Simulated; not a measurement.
**Cold compression of ZrRu**

```xyz
2
Lattice="3.2530 0.0000 0.0000 0.0000 3.2530 0.0000 0.0000 0.0000 3.2530" Properties=species:S:1:pos:R:3 pbc="T T T"
Zr    1.6265    1.6265    1.6265
Ru    0.0000    0.0000    0.0000
```

The base volume is that of a database entry, so it needn't be at zero pressure; the structure needn't be the stable phase, at rest or compressed.

Its volume is scaled at fixed shape and fractional positions.

Computed with an electronic-structure code; functional PBE, scalar-relativistic. Settings: a Γ-centred 11×11×11 k mesh, Fermi–Dirac smearing of 0.05 eV, no spin polarisation. Methods: LAPW: all electrons, basis error target 1 meV/atom; PAW: frozen-core files, cutoff 420 eV; crystal datasets: all electrons, by PAW datasets that the program makes for each cell.

Energies are extrapolated to zero smearing and count from the unscaled cell; pressure is positive in compression; gaps take the mesh and a band path. No temperature or zero-point motion is included.

```
V/V0  V (Å³/atom)  P LAPW (GPa)  ΔE LAPW (eV/atom)  P PAW − LAPW (GPa)  ΔE PAW − LAPW (meV/atom)
1.00        17.21          2.90              0.000                0.01                       0.0
0.80        13.77          71.4                  ?                0.06                       0.6
0.65        11.19         200.7              2.718                0.19                       2.4
0.45         7.75             ?             11.577                0.72                      11.7
```

Task: What belongs in the row "0.80", column "ΔE LAPW (eV/atom)"?

Result: 0.668.

Task: Give the missing entry: row "0.45", column "P LAPW (GPa)".

Result: 743.8.

Task: At the smallest volume, how far do crystal datasets lie from LAPW in pressure?

Result: crystal datasets: 0.00 GPa, on a LAPW pressure of 743.8 GPa.

Task: How do the Löwdin populations by LAPW change from the unscaled cell to the last row?

Result: Zr 4s 1.95 → 1.82, Zr 5s 0.78 → 0.42, Zr 4p 5.98 → 5.80, Zr 4d 3.02 → 4.14, Ru 4s 1.95 → 1.84, Ru 5s 0.78 → 0.46, Ru 4p 5.98 → 5.88, Ru 4d 7.42 → 7.53 electrons an atom. These are projections on the shells that the free atoms fill; 0.14 e a cell lies outside them at the start and 0.13 e at the end.

Run times: 9 timed runs behind this (inputs of 2 atoms) took 1.4 to 19 s of wall time each (median 8.5 s), on one thread of Intel Xeon Platinum 8488C (Sapphire Rapids). Launch command: `dft run input.yaml --threads 1 --pin off --max-ram 2048MiB --backend cpu --events-out ev --progress --plain --runs-dir out`. The hosts were shared with other jobs. The program was a development build.
